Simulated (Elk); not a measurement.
TbBi: eigenvalues along the path

```
CELL_PARAMETERS angstrom
0.00000 3.14000 3.14000
3.14000 0.00000 3.14000
3.14000 3.14000 0.00000
ATOMIC_POSITIONS crystal
Tb 0.00000 0.00000 0.00000
Bi 0.50000 0.50000 0.50000
```

Atoms are numbered in the order listed.

The geometry is COD entry 9008734, unchecked; take it as a test cell.

Semilocal functionals without a Hubbard term describe localised f shells poorly; where the shell is localised, the real material differs.

Runs of this kind can end on a higher state of the open shell or of the magnetic order, so this needn't be the ground state of the method.

Spin–orbit coupling is left out, though it moves levels of the heavy atoms by tenths of an eV or more.

These are results of Elk 11.2.3 with local patches, DFT, PBE, all-electron APW+lo, Dirac cores, scalar-relativistic bands, not measurements.

Settings: a Γ-centred 9×9×9 k mesh, Fermi–Dirac smearing of 0.0816 eV, R·Kmax = 8 on the mean sphere radius, lmax = 10, spin-polarised from start moments Tb1 up, ending with a cell moment of 5.90 μB; no run of a second program bears this one out, and levels, gaps and moments can depend on Elk's basis and start.

Path points, in fractions of the reciprocal vectors: Γ (0.000, 0.000, 0.000), X (0.500, 0.000, 0.500), U (0.625, 0.250, 0.625), K (0.375, 0.375, 0.750), L (0.500, 0.500, 0.500), W (0.500, 0.250, 0.750). Levels in eV from the Fermi level, spin up; bands 5 to 30, counted from the lowest band of the run. The gap is zero.

```
# k(1/Å) point b5 b6 b7 b8 b9 b10 b11 b12 b13 b14 b15 b16 b17 b18 b19 b20 b21 b22 b23 b24 b25 b26 b27 b28 b29 b30
0.000 Γ -21.71 -21.71 -21.65 -21.65 -21.65 -11.02 -4.20 -4.20 -4.20 -4.18 -4.12 -4.12 -4.12 1.32 1.32 1.32 1.36 1.36 1.36 2.16 2.17 2.78 6.54 11.67 11.67 11.67
0.048 - -21.71 -21.71 -21.65 -21.65 -21.65 -11.01 -4.20 -4.20 -4.20 -4.18 -4.12 -4.12 -4.12 1.07 1.13 1.13 1.35 1.56 1.56 2.17 2.31 2.92 6.57 11.57 11.59 11.59
0.095 - -21.71 -21.70 -21.65 -21.64 -21.64 -10.99 -4.20 -4.20 -4.20 -4.18 -4.12 -4.12 -4.12 0.61 0.93 0.93 1.31 1.79 1.79 2.18 2.44 3.35 6.65 11.29 11.38 11.38
0.143 - -21.71 -21.69 -21.65 -21.64 -21.64 -10.96 -4.20 -4.20 -4.19 -4.18 -4.12 -4.12 -4.12 0.14 0.75 0.75 1.25 2.03 2.03 2.20 2.51 3.93 6.78 10.88 11.13 11.13
0.191 - -21.71 -21.67 -21.65 -21.64 -21.64 -10.91 -4.19 -4.19 -4.19 -4.18 -4.12 -4.12 -4.12 -0.32 0.58 0.58 1.17 2.23 2.28 2.28 2.57 4.57 6.95 10.39 10.85 10.85
0.238 - -21.71 -21.66 -21.65 -21.64 -21.64 -10.85 -4.19 -4.19 -4.19 -4.18 -4.12 -4.12 -4.12 -0.75 0.43 0.43 1.07 2.26 2.52 2.52 2.63 5.25 7.16 9.87 10.59 10.59
0.286 - -21.71 -21.65 -21.64 -21.64 -21.64 -10.79 -4.19 -4.19 -4.19 -4.17 -4.13 -4.12 -4.12 -1.15 0.29 0.29 0.96 2.30 2.70 2.76 2.76 5.94 7.40 9.32 10.34 10.34
0.333 - -21.71 -21.65 -21.64 -21.64 -21.63 -10.72 -4.19 -4.19 -4.19 -4.17 -4.13 -4.12 -4.12 -1.51 0.17 0.17 0.85 2.35 2.79 2.99 2.99 6.64 7.67 8.77 10.12 10.12
0.381 - -21.71 -21.65 -21.64 -21.64 -21.62 -10.64 -4.19 -4.18 -4.18 -4.17 -4.13 -4.13 -4.13 -1.82 0.07 0.07 0.74 2.40 2.88 3.21 3.21 7.34 7.96 8.24 9.94 9.94
0.429 - -21.71 -21.65 -21.63 -21.63 -21.61 -10.56 -4.18 -4.18 -4.18 -4.17 -4.13 -4.13 -4.13 -2.09 -0.02 -0.02 0.62 2.46 2.98 3.41 3.41 7.60 8.14 8.27 9.81 9.81
0.476 - -21.70 -21.65 -21.63 -21.63 -21.61 -10.49 -4.18 -4.18 -4.17 -4.17 -4.14 -4.13 -4.13 -2.32 -0.09 -0.09 0.51 2.52 3.09 3.58 3.58 7.11 8.58 8.78 9.72 9.72
0.524 - -21.70 -21.65 -21.63 -21.63 -21.61 -10.42 -4.18 -4.18 -4.16 -4.16 -4.14 -4.13 -4.13 -2.50 -0.15 -0.15 0.40 2.58 3.20 3.72 3.72 6.61 8.91 9.42 9.70 9.70
0.572 - -21.70 -21.65 -21.63 -21.63 -21.61 -10.35 -4.18 -4.18 -4.16 -4.16 -4.14 -4.14 -4.13 -2.63 -0.19 -0.19 0.30 2.65 3.31 3.82 3.82 6.14 9.22 9.74 9.74 9.98
0.619 - -21.70 -21.65 -21.63 -21.63 -21.62 -10.30 -4.18 -4.17 -4.16 -4.15 -4.14 -4.14 -4.13 -2.71 -0.23 -0.22 0.20 2.71 3.41 3.89 3.89 5.70 9.52 9.85 9.85 10.43
0.667 - -21.70 -21.65 -21.63 -21.63 -21.63 -10.25 -4.18 -4.17 -4.15 -4.15 -4.14 -4.14 -4.14 -2.75 -0.25 -0.25 0.12 2.77 3.49 3.93 3.93 5.31 9.80 10.01 10.02 10.72
0.715 - -21.70 -21.65 -21.65 -21.63 -21.63 -10.22 -4.17 -4.17 -4.15 -4.15 -4.15 -4.14 -4.14 -2.75 -0.26 -0.26 0.04 2.83 3.52 3.94 3.94 5.00 10.05 10.24 10.24 10.84
0.762 - -21.70 -21.66 -21.65 -21.62 -21.62 -10.19 -4.17 -4.17 -4.15 -4.15 -4.14 -4.14 -4.14 -2.73 -0.26 -0.26 -0.02 2.89 3.49 3.93 3.93 4.79 10.27 10.51 10.51 10.83
0.810 - -21.70 -21.67 -21.65 -21.62 -21.62 -10.17 -4.18 -4.17 -4.15 -4.15 -4.14 -4.14 -4.14 -2.68 -0.26 -0.26 -0.07 2.93 3.38 3.91 3.91 4.70 10.45 10.74 10.81 10.81
0.858 - -21.70 -21.68 -21.65 -21.62 -21.62 -10.16 -4.18 -4.17 -4.15 -4.15 -4.14 -4.14 -4.14 -2.62 -0.26 -0.26 -0.11 2.97 3.23 3.88 3.88 4.68 10.60 10.63 11.13 11.13
0.905 - -21.70 -21.70 -21.65 -21.63 -21.63 -10.15 -4.18 -4.18 -4.16 -4.15 -4.15 -4.14 -4.14 -2.57 -0.26 -0.26 -0.15 3.00 3.09 3.86 3.86 4.70 10.52 10.69 11.44 11.44
0.953 - -21.70 -21.70 -21.65 -21.63 -21.63 -10.14 -4.18 -4.18 -4.16 -4.15 -4.15 -4.14 -4.14 -2.53 -0.26 -0.26 -0.16 3.00 3.01 3.84 3.84 4.72 10.45 10.75 11.49 11.67
1.001 X -21.70 -21.70 -21.65 -21.63 -21.63 -10.14 -4.18 -4.18 -4.16 -4.15 -4.15 -4.14 -4.14 -2.52 -0.26 -0.26 -0.17 2.97 3.02 3.84 3.84 4.73 10.42 10.78 11.47 11.76
1.045 - -21.70 -21.70 -21.65 -21.63 -21.63 -10.14 -4.18 -4.18 -4.16 -4.15 -4.15 -4.14 -4.14 -2.52 -0.46 -0.27 0.01 3.01 3.05 3.83 3.84 4.73 10.39 10.71 11.46 11.76
1.089 - -21.70 -21.69 -21.65 -21.63 -21.63 -10.13 -4.18 -4.18 -4.15 -4.15 -4.15 -4.14 -4.14 -2.51 -0.73 -0.33 0.20 3.13 3.14 3.81 3.84 4.74 10.29 10.54 11.43 11.76
1.133 - -21.70 -21.69 -21.65 -21.63 -21.63 -10.11 -4.18 -4.17 -4.15 -4.15 -4.15 -4.14 -4.14 -2.49 -1.01 -0.41 0.38 3.29 3.30 3.77 3.85 4.77 10.15 10.32 11.38 11.76
1.177 - -21.70 -21.68 -21.65 -21.63 -21.62 -10.09 -4.18 -4.17 -4.15 -4.15 -4.14 -4.14 -4.14 -2.47 -1.30 -0.51 0.55 3.48 3.49 3.71 3.86 4.82 9.97 10.07 11.33 11.75
1.222 - -21.69 -21.66 -21.65 -21.63 -21.62 -10.07 -4.18 -4.17 -4.15 -4.15 -4.14 -4.14 -4.14 -2.44 -1.59 -0.63 0.72 3.64 3.67 3.71 3.86 4.93 9.77 9.81 11.28 11.73
1.266 - -21.69 -21.65 -21.64 -21.63 -21.62 -10.04 -4.18 -4.16 -4.15 -4.15 -4.14 -4.14 -4.14 -2.41 -1.87 -0.75 0.89 3.56 3.79 3.87 3.96 5.09 9.55 9.56 11.24 11.69
1.310 - -21.68 -21.64 -21.64 -21.63 -21.62 -10.01 -4.18 -4.16 -4.15 -4.15 -4.14 -4.13 -4.13 -2.37 -2.14 -0.87 1.08 3.47 3.84 3.88 4.24 5.30 9.33 9.33 11.20 11.61
1.354 U -21.68 -21.64 -21.63 -21.62 -21.62 -9.98 -4.18 -4.16 -4.15 -4.15 -4.14 -4.14 -4.13 -2.39 -2.32 -0.98 1.28 3.37 3.85 3.88 4.54 5.52 9.12 9.15 11.18 11.49
1.401 - -21.68 -21.64 -21.63 -21.62 -21.62 -9.98 -4.18 -4.15 -4.15 -4.15 -4.14 -4.14 -4.13 -2.48 -2.28 -1.04 1.38 3.33 3.78 3.93 4.59 5.66 9.01 9.16 11.13 11.41
1.448 - -21.68 -21.64 -21.63 -21.62 -21.61 -9.97 -4.18 -4.15 -4.15 -4.15 -4.14 -4.14 -4.13 -2.56 -2.22 -1.13 1.53 3.26 3.69 3.98 4.57 5.93 8.90 9.17 10.89 11.40
1.496 - -21.68 -21.64 -21.63 -21.63 -21.60 -9.96 -4.18 -4.15 -4.15 -4.15 -4.14 -4.14 -4.13 -2.63 -2.16 -1.25 1.71 3.15 3.61 4.02 4.52 6.25 8.82 9.18 10.53 11.46
1.543 - -21.68 -21.64 -21.63 -21.63 -21.60 -9.95 -4.17 -4.15 -4.15 -4.15 -4.14 -4.14 -4.12 -2.68 -2.10 -1.36 1.92 3.00 3.56 4.06 4.46 6.57 8.77 9.20 10.14 11.55
1.590 - -21.68 -21.63 -21.63 -21.63 -21.59 -9.95 -4.17 -4.15 -4.15 -4.15 -4.14 -4.14 -4.12 -2.71 -2.03 -1.46 2.13 2.82 3.53 4.08 4.42 6.85 8.75 9.21 9.79 11.64
1.637 - -21.68 -21.63 -21.63 -21.63 -21.59 -9.94 -4.17 -4.15 -4.15 -4.15 -4.14 -4.14 -4.12 -2.73 -1.99 -1.52 2.32 2.65 3.52 4.09 4.40 7.02 8.75 9.24 9.56 11.70
1.684 - -21.68 -21.63 -21.63 -21.63 -21.59 -9.94 -4.17 -4.15 -4.15 -4.15 -4.14 -4.14 -4.12 -2.73 -1.99 -1.52 2.32 2.65 3.52 4.09 4.40 7.02 8.75 9.24 9.56 11.70
1.731 - -21.68 -21.63 -21.63 -21.63 -21.59 -9.95 -4.17 -4.15 -4.15 -4.15 -4.14 -4.14 -4.12 -2.71 -2.03 -1.46 2.13 2.82 3.53 4.08 4.42 6.85 8.75 9.21 9.79 11.64
1.778 - -21.68 -21.64 -21.63 -21.63 -21.60 -9.95 -4.17 -4.15 -4.15 -4.15 -4.14 -4.14 -4.12 -2.68 -2.10 -1.36 1.92 3.00 3.56 4.06 4.46 6.57 8.77 9.20 10.14 11.55
1.826 - -21.68 -21.64 -21.63 -21.63 -21.60 -9.96 -4.18 -4.15 -4.15 -4.15 -4.14 -4.14 -4.13 -2.63 -2.16 -1.25 1.71 3.15 3.61 4.02 4.52 6.25 8.82 9.18 10.53 11.46
1.873 - -21.68 -21.64 -21.63 -21.62 -21.61 -9.97 -4.18 -4.15 -4.15 -4.15 -4.14 -4.14 -4.13 -2.56 -2.22 -1.13 1.53 3.26 3.69 3.98 4.57 5.93 8.90 9.17 10.89 11.40
1.920 - -21.68 -21.64 -21.63 -21.62 -21.62 -9.98 -4.18 -4.15 -4.15 -4.15 -4.14 -4.14 -4.13 -2.48 -2.28 -1.04 1.38 3.33 3.78 3.93 4.59 5.66 9.01 9.16 11.13 11.41
1.967 K -21.68 -21.64 -21.63 -21.62 -21.62 -9.98 -4.18 -4.15 -4.15 -4.15 -4.14 -4.14 -4.13 -2.39 -2.32 -0.98 1.28 3.37 3.85 3.88 4.54 5.52 9.12 9.15 11.18 11.49
2.015 - -21.67 -21.64 -21.63 -21.62 -21.61 -9.96 -4.18 -4.15 -4.15 -4.15 -4.14 -4.14 -4.13 -2.63 -2.25 -1.10 1.52 3.25 3.81 3.88 4.88 5.72 8.90 9.04 11.18 11.30
2.063 - -21.67 -21.63 -21.63 -21.63 -21.59 -9.94 -4.18 -4.15 -4.15 -4.15 -4.14 -4.14 -4.13 -2.84 -2.18 -1.19 1.77 3.13 3.75 3.87 5.23 5.82 8.70 9.05 11.03 11.19
2.112 - -21.67 -21.63 -21.63 -21.63 -21.58 -9.93 -4.17 -4.15 -4.15 -4.14 -4.14 -4.13 -4.12 -3.01 -2.10 -1.28 2.04 3.00 3.67 3.86 5.59 5.80 8.52 9.18 10.71 11.21
2.160 - -21.66 -21.63 -21.63 -21.63 -21.57 -9.93 -4.17 -4.15 -4.15 -4.14 -4.14 -4.13 -4.12 -3.13 -2.00 -1.34 2.31 2.86 3.58 3.83 5.68 5.95 8.37 9.40 10.33 11.25
2.208 - -21.66 -21.63 -21.63 -21.62 -21.56 -9.94 -4.17 -4.16 -4.15 -4.14 -4.14 -4.13 -4.13 -3.21 -1.90 -1.37 2.59 2.73 3.48 3.79 5.52 6.32 8.25 9.65 9.91 11.31
2.256 - -21.66 -21.63 -21.63 -21.62 -21.55 -9.97 -4.17 -4.16 -4.15 -4.14 -4.14 -4.13 -4.13 -3.23 -1.78 -1.39 2.59 2.85 3.38 3.73 5.34 6.68 8.16 9.47 9.87 11.38
2.305 - -21.66 -21.63 -21.63 -21.62 -21.55 -10.02 -4.18 -4.16 -4.15 -4.14 -4.14 -4.14 -4.12 -3.20 -1.66 -1.38 2.46 3.06 3.27 3.66 5.21 7.01 8.10 9.04 9.99 11.47
2.353 - -21.66 -21.64 -21.63 -21.62 -21.55 -10.08 -4.18 -4.16 -4.16 -4.14 -4.14 -4.14 -4.12 -3.12 -1.52 -1.34 2.34 3.16 3.19 3.57 5.18 7.28 8.07 8.66 9.95 11.57
2.401 - -21.66 -21.64 -21.63 -21.62 -21.56 -10.15 -4.18 -4.17 -4.16 -4.15 -4.14 -4.13 -4.12 -2.99 -1.37 -1.28 2.21 3.06 3.19 3.47 5.28 7.33 8.07 8.48 9.76 11.68
2.449 - -21.66 -21.64 -21.63 -21.62 -21.56 -10.23 -4.19 -4.17 -4.16 -4.15 -4.14 -4.13 -4.12 -2.82 -1.21 -1.20 2.10 2.95 3.10 3.36 5.48 7.08 8.07 8.61 9.46 11.43
2.498 - -21.67 -21.64 -21.63 -21.63 -21.57 -10.32 -4.19 -4.17 -4.16 -4.15 -4.15 -4.13 -4.12 -2.60 -1.09 -1.04 1.98 2.84 2.95 3.23 5.73 6.66 8.06 8.89 9.11 11.02
2.546 - -21.67 -21.64 -21.63 -21.63 -21.59 -10.42 -4.20 -4.18 -4.16 -4.16 -4.14 -4.13 -4.12 -2.35 -0.95 -0.85 1.88 2.71 2.81 3.10 5.97 6.20 8.02 8.79 9.23 10.70
2.594 - -21.67 -21.64 -21.64 -21.63 -21.60 -10.51 -4.20 -4.18 -4.17 -4.16 -4.14 -4.13 -4.12 -2.07 -0.79 -0.66 1.79 2.53 2.70 2.95 5.72 6.07 7.94 8.59 9.57 10.49
2.642 - -21.68 -21.64 -21.64 -21.63 -21.62 -10.60 -4.20 -4.18 -4.17 -4.17 -4.13 -4.13 -4.12 -1.75 -0.61 -0.46 1.70 2.35 2.62 2.80 5.24 5.96 7.79 8.63 9.92 10.40
2.690 - -21.68 -21.64 -21.64 -21.64 -21.63 -10.69 -4.20 -4.19 -4.18 -4.17 -4.13 -4.12 -4.12 -1.40 -0.40 -0.24 1.62 2.18 2.54 2.65 4.77 5.65 7.60 8.88 10.25 10.42
2.739 - -21.69 -21.65 -21.64 -21.64 -21.64 -10.77 -4.20 -4.19 -4.18 -4.17 -4.13 -4.12 -4.12 -1.03 -0.17 -0.02 1.56 2.02 2.48 2.49 4.31 5.22 7.38 9.26 10.53 10.57
2.787 - -21.69 -21.66 -21.64 -21.64 -21.64 -10.84 -4.20 -4.19 -4.19 -4.18 -4.13 -4.12 -4.12 -0.63 0.08 0.20 1.50 1.88 2.32 2.42 3.86 4.72 7.15 9.72 10.70 10.87
2.835 - -21.70 -21.68 -21.64 -21.64 -21.64 -10.91 -4.20 -4.19 -4.19 -4.18 -4.12 -4.12 -4.12 -0.21 0.35 0.43 1.45 1.76 2.14 2.37 3.43 4.21 6.95 10.22 10.91 11.13
2.883 - -21.70 -21.69 -21.65 -21.64 -21.64 -10.95 -4.20 -4.20 -4.19 -4.18 -4.12 -4.12 -4.12 0.22 0.63 0.66 1.41 1.67 1.96 2.32 3.01 3.71 6.78 10.71 11.15 11.36
2.932 - -21.71 -21.70 -21.65 -21.65 -21.64 -10.99 -4.20 -4.20 -4.20 -4.18 -4.12 -4.12 -4.12 0.64 0.89 0.92 1.38 1.59 1.76 2.27 2.63 3.26 6.65 11.16 11.39 11.53
2.980 - -21.71 -21.71 -21.65 -21.65 -21.65 -11.01 -4.20 -4.20 -4.20 -4.18 -4.12 -4.12 -4.12 1.04 1.12 1.19 1.37 1.50 1.56 2.21 2.32 2.91 6.57 11.52 11.59 11.63
3.028 Γ -21.71 -21.71 -21.65 -21.65 -21.65 -11.02 -4.20 -4.20 -4.20 -4.18 -4.12 -4.12 -4.12 1.32 1.32 1.32 1.36 1.36 1.36 2.16 2.17 2.78 6.54 11.67 11.67 11.67
3.074 - -21.71 -21.71 -21.65 -21.65 -21.65 -11.01 -4.20 -4.20 -4.20 -4.18 -4.12 -4.12 -4.12 1.04 1.17 1.17 1.43 1.43 1.53 2.26 2.26 2.90 6.57 11.52 11.62 11.62
3.119 - -21.70 -21.70 -21.65 -21.65 -21.65 -10.99 -4.20 -4.20 -4.20 -4.18 -4.12 -4.12 -4.12 0.68 0.94 0.95 1.49 1.49 1.62 2.49 2.49 3.18 6.64 11.19 11.49 11.49
3.165 - -21.70 -21.70 -21.64 -21.64 -21.64 -10.96 -4.20 -4.19 -4.19 -4.18 -4.12 -4.12 -4.12 0.29 0.70 0.70 1.53 1.53 1.67 2.78 2.78 3.56 6.76 10.78 11.28 11.28
3.211 - -21.69 -21.69 -21.64 -21.64 -21.64 -10.92 -4.20 -4.19 -4.19 -4.18 -4.12 -4.12 -4.12 -0.12 0.45 0.46 1.59 1.59 1.69 3.10 3.10 3.98 6.91 10.37 11.03 11.03
3.256 - -21.68 -21.68 -21.64 -21.64 -21.64 -10.86 -4.20 -4.19 -4.19 -4.18 -4.12 -4.12 -4.12 -0.52 0.21 0.22 1.66 1.66 1.72 3.43 3.44 4.41 7.09 9.98 10.74 10.74
3.302 - -21.67 -21.67 -21.64 -21.64 -21.64 -10.80 -4.20 -4.19 -4.18 -4.17 -4.13 -4.12 -4.12 -0.92 -0.01 -0.01 1.74 1.74 1.74 3.78 3.78 4.83 7.28 9.64 10.43 10.43
3.347 - -21.66 -21.66 -21.64 -21.64 -21.64 -10.72 -4.20 -4.18 -4.18 -4.17 -4.13 -4.13 -4.12 -1.30 -0.23 -0.23 1.77 1.83 1.83 4.14 4.14 5.22 7.44 9.42 10.11 10.11
3.393 - -21.65 -21.65 -21.64 -21.64 -21.64 -10.64 -4.20 -4.18 -4.18 -4.17 -4.13 -4.13 -4.12 -1.67 -0.43 -0.43 1.81 1.94 1.94 4.49 4.50 5.54 7.57 9.35 9.78 9.78
3.439 - -21.64 -21.64 -21.63 -21.63 -21.63 -10.54 -4.21 -4.17 -4.17 -4.17 -4.13 -4.13 -4.12 -2.02 -0.62 -0.62 1.87 2.05 2.05 4.85 4.86 5.74 7.69 9.45 9.45 9.45
3.484 - -21.64 -21.64 -21.63 -21.61 -21.61 -10.45 -4.21 -4.17 -4.17 -4.16 -4.13 -4.13 -4.12 -2.35 -0.80 -0.80 1.94 2.18 2.18 5.21 5.21 5.76 7.89 9.12 9.12 9.68
3.530 - -21.64 -21.64 -21.63 -21.60 -21.60 -10.35 -4.21 -4.17 -4.16 -4.16 -4.14 -4.13 -4.12 -2.66 -0.95 -0.95 2.02 2.31 2.31 5.55 5.56 5.63 8.20 8.81 8.81 9.98
3.575 - -21.64 -21.64 -21.63 -21.59 -21.59 -10.26 -4.21 -4.17 -4.15 -4.15 -4.14 -4.14 -4.12 -2.94 -1.09 -1.09 2.12 2.44 2.44 5.39 5.88 5.89 8.51 8.51 8.60 10.32
3.621 - -21.64 -21.64 -21.63 -21.58 -21.58 -10.16 -4.20 -4.16 -4.15 -4.15 -4.14 -4.14 -4.12 -3.20 -1.21 -1.21 2.24 2.57 2.58 5.11 6.19 6.19 8.25 8.25 9.05 10.65
3.667 - -21.64 -21.64 -21.63 -21.57 -21.57 -10.07 -4.20 -4.16 -4.15 -4.15 -4.14 -4.14 -4.12 -3.43 -1.32 -1.32 2.38 2.71 2.71 4.81 6.45 6.45 8.03 8.03 9.53 10.95
3.712 - -21.64 -21.64 -21.63 -21.56 -21.56 -9.99 -4.20 -4.16 -4.15 -4.15 -4.13 -4.13 -4.12 -3.62 -1.40 -1.40 2.54 2.83 2.83 4.51 6.66 6.66 7.87 7.87 10.03 11.22
3.758 - -21.64 -21.64 -21.62 -21.56 -21.56 -9.93 -4.18 -4.16 -4.15 -4.15 -4.13 -4.13 -4.12 -3.79 -1.47 -1.47 2.72 2.93 2.93 4.21 6.77 6.78 7.79 7.79 10.53 11.44
3.803 - -21.63 -21.63 -21.62 -21.55 -21.55 -9.88 -4.17 -4.16 -4.15 -4.15 -4.13 -4.13 -4.12 -3.91 -1.52 -1.52 2.91 3.01 3.01 3.93 6.81 6.81 7.78 7.78 11.00 11.62
3.849 - -21.63 -21.63 -21.62 -21.55 -21.55 -9.85 -4.16 -4.15 -4.15 -4.14 -4.13 -4.13 -4.12 -4.01 -1.55 -1.55 3.07 3.07 3.11 3.67 6.81 6.81 7.80 7.80 11.35 11.79
3.895 L -21.63 -21.63 -21.62 -21.55 -21.55 -9.84 -4.16 -4.15 -4.15 -4.13 -4.13 -4.12 -4.11 -4.05 -1.56 -1.56 3.08 3.09 3.26 3.51 6.81 6.81 7.81 7.82 11.46 11.91
3.942 - -21.63 -21.63 -21.62 -21.55 -21.55 -9.84 -4.16 -4.15 -4.15 -4.13 -4.13 -4.12 -4.11 -4.04 -1.57 -1.55 3.04 3.08 3.25 3.57 6.74 6.76 7.87 7.88 11.32 11.92
3.989 - -21.63 -21.63 -21.62 -21.56 -21.55 -9.84 -4.16 -4.16 -4.15 -4.13 -4.13 -4.12 -4.12 -4.00 -1.58 -1.54 2.94 3.07 3.22 3.73 6.58 6.63 8.02 8.02 11.02 11.97
4.036 - -21.64 -21.63 -21.62 -21.56 -21.55 -9.85 -4.16 -4.16 -4.15 -4.13 -4.13 -4.12 -4.12 -3.93 -1.61 -1.52 2.84 3.03 3.21 3.92 6.37 6.47 8.21 8.21 10.67 12.06
4.083 - -21.64 -21.63 -21.62 -21.57 -21.56 -9.86 -4.17 -4.16 -4.15 -4.13 -4.13 -4.12 -4.12 -3.85 -1.65 -1.49 2.76 2.94 3.23 4.11 6.13 6.32 8.39 8.43 10.35 12.18
4.130 - -21.64 -21.63 -21.62 -21.58 -21.56 -9.87 -4.17 -4.16 -4.15 -4.13 -4.13 -4.12 -4.12 -3.74 -1.69 -1.47 2.70 2.83 3.27 4.30 5.87 6.20 8.55 8.65 10.05 12.35
4.178 - -21.64 -21.63 -21.62 -21.60 -21.57 -9.88 -4.17 -4.15 -4.15 -4.13 -4.13 -4.13 -4.12 -3.62 -1.74 -1.44 2.65 2.70 3.31 4.46 5.59 6.14 8.68 8.87 9.81 12.24
4.225 - -21.64 -21.63 -21.62 -21.61 -21.57 -9.89 -4.17 -4.15 -4.15 -4.14 -4.14 -4.13 -4.12 -3.48 -1.79 -1.41 2.59 2.62 3.37 4.55 5.30 6.16 8.76 9.08 9.61 12.06
4.272 - -21.65 -21.63 -21.62 -21.62 -21.58 -9.91 -4.17 -4.15 -4.15 -4.14 -4.14 -4.13 -4.12 -3.32 -1.84 -1.40 2.48 2.60 3.42 4.58 5.01 6.27 8.81 9.27 9.46 11.88
4.319 - -21.65 -21.63 -21.63 -21.63 -21.58 -9.92 -4.17 -4.15 -4.15 -4.14 -4.14 -4.14 -4.12 -3.15 -1.89 -1.41 2.41 2.60 3.47 4.55 4.71 6.46 8.82 9.36 9.43 11.74
4.366 - -21.67 -21.63 -21.63 -21.63 -21.59 -9.93 -4.17 -4.15 -4.15 -4.15 -4.14 -4.14 -4.12 -2.97 -1.94 -1.44 2.36 2.60 3.51 4.42 4.49 6.71 8.80 9.29 9.52 11.67
4.413 - -21.68 -21.63 -21.63 -21.62 -21.59 -9.94 -4.17 -4.15 -4.15 -4.15 -4.14 -4.14 -4.12 -2.78 -1.98 -1.50 2.36 2.61 3.52 4.15 4.41 6.97 8.76 9.25 9.53 11.69
4.461 - -21.69 -21.63 -21.63 -21.62 -21.59 -9.95 -4.17 -4.15 -4.15 -4.15 -4.14 -4.14 -4.12 -2.59 -2.01 -1.60 2.40 2.62 3.48 3.96 4.34 7.24 8.73 9.22 9.46 11.81
4.508 - -21.70 -21.63 -21.63 -21.63 -21.60 -9.96 -4.17 -4.15 -4.15 -4.15 -4.14 -4.14 -4.12 -2.40 -2.03 -1.71 2.49 2.63 3.34 3.87 4.29 7.49 8.71 9.20 9.34 11.99
4.555 - -21.70 -21.63 -21.63 -21.62 -21.60 -9.96 -4.17 -4.16 -4.16 -4.15 -4.14 -4.14 -4.12 -2.21 -2.05 -1.86 2.59 2.64 3.18 3.84 4.25 7.67 8.69 9.19 9.23 12.18
4.602 W -21.70 -21.63 -21.63 -21.62 -21.60 -9.96 -4.17 -4.16 -4.16 -4.15 -4.14 -4.14 -4.12 -2.05 -2.05 -2.00 2.64 2.64 3.10 3.84 4.24 7.74 8.69 9.18 9.18 12.27
4.648 - -21.70 -21.64 -21.63 -21.62 -21.60 -9.97 -4.17 -4.16 -4.15 -4.15 -4.14 -4.14 -4.12 -2.14 -1.97 -1.95 2.40 2.87 3.10 3.84 4.24 7.47 8.96 9.18 9.23 12.13
4.693 - -21.70 -21.64 -21.63 -21.62 -21.61 -9.98 -4.17 -4.16 -4.15 -4.15 -4.14 -4.14 -4.12 -2.22 -1.90 -1.83 2.15 3.07 3.09 3.84 4.24 6.98 9.21 9.31 9.44 11.99
4.738 - -21.70 -21.64 -21.63 -21.62 -21.62 -10.00 -4.17 -4.16 -4.15 -4.15 -4.14 -4.14 -4.13 -2.29 -1.77 -1.71 1.88 3.08 3.25 3.84 4.24 6.45 9.29 9.42 9.94 11.85
4.784 - -21.70 -21.64 -21.63 -21.63 -21.62 -10.02 -4.17 -4.16 -4.15 -4.15 -4.14 -4.14 -4.13 -2.35 -1.61 -1.56 1.61 3.07 3.40 3.84 4.23 5.94 9.41 9.57 10.41 11.73
4.829 - -21.70 -21.64 -21.64 -21.63 -21.62 -10.04 -4.17 -4.17 -4.15 -4.15 -4.14 -4.14 -4.13 -2.40 -1.41 -1.41 1.34 3.05 3.53 3.84 4.19 5.48 9.56 9.74 10.83 11.62
4.875 - -21.70 -21.66 -21.65 -21.63 -21.62 -10.07 -4.17 -4.17 -4.15 -4.15 -4.14 -4.14 -4.14 -2.44 -1.24 -1.18 1.07 3.04 3.63 3.84 4.08 5.11 9.75 9.92 11.17 11.53
4.920 - -21.70 -21.67 -21.65 -21.63 -21.62 -10.09 -4.18 -4.17 -4.16 -4.15 -4.14 -4.14 -4.14 -2.47 -1.06 -0.93 0.80 3.02 3.71 3.84 3.85 4.89 9.94 10.13 11.42 11.47
4.966 - -21.70 -21.68 -21.65 -21.63 -21.63 -10.11 -4.18 -4.17 -4.16 -4.15 -4.15 -4.14 -4.14 -2.49 -0.87 -0.69 0.54 3.01 3.56 3.77 3.84 4.78 10.13 10.34 11.44 11.59
5.011 - -21.70 -21.69 -21.65 -21.63 -21.63 -10.13 -4.18 -4.18 -4.16 -4.15 -4.15 -4.14 -4.14 -2.51 -0.66 -0.47 0.28 3.00 3.27 3.81 3.84 4.74 10.28 10.54 11.44 11.69
5.057 - -21.70 -21.70 -21.65 -21.63 -21.63 -10.14 -4.18 -4.18 -4.16 -4.15 -4.15 -4.14 -4.14 -2.52 -0.45 -0.31 0.03 2.99 3.07 3.83 3.84 4.73 10.38 10.71 11.46 11.75
5.102 X -21.70 -21.70 -21.65 -21.63 -21.63 -10.14 -4.18 -4.18 -4.16 -4.15 -4.15 -4.14 -4.14 -2.52 -0.26 -0.26 -0.17 2.97 3.02 3.84 3.84 4.73 10.42 10.78 11.47 11.76
```

The Elk run behind this (2 atoms in its input) took 4.6 min on one thread of Arm Neoverse V1. The command was `OMP_NUM_THREADS=1 elk`. The host was shared with other jobs.
